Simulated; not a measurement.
V:

```xyz
1
Lattice="-1.5144 1.5144 1.5144 1.5144 -1.5144 1.5144 1.5144 1.5144 -1.5144" Properties=species:S:1:pos:R:3 pbc="T T T"
V     0.0000    0.0000    0.0000
```

Base run:

* Program: an electronic-structure code
* Functional: RPBE
* Potentials or basis: all-electron LAPW, scalar-relativistic
* Cutoff: 258 eV
* Density cutoff: 1031 eV
* Basis error allowed: 0.001 eV/atom
* k mesh: 12 × 12 × 12
* Occupations: fermi-dirac, width 0.05 eV
* Spin: collinear spin, ferromagnetic start
* Starting moments: [2.0] μB

Its results: pressure -1.3 GPa; net moment 0.00 μB per cell.

**Question.** After a change of settings the same cell gave: pressure -6.7 GPa; net moment 0.55 μB per cell; site moments V +0.50 μB. Which change was it?
A. functional from RPBE to PBE; occupations from fermi-dirac, width 0.05 eV to gaussian, width 0.022 eV
B. functional from RPBE to PBEsol; hubbard terms from none to V d U = 4 eV
C. functional from RPBE to r2SCAN

**Answer.** C.

Not every run made on this cell is shown here.

Time and hardware: 15 timed runs behind this needed 1.7 to 88 s of wall time each (median 7.9 s), on 2 threads of various AMD EPYC, Arm Neoverse and Intel Xeon processors. The hosts were shared, and the program was a development build.
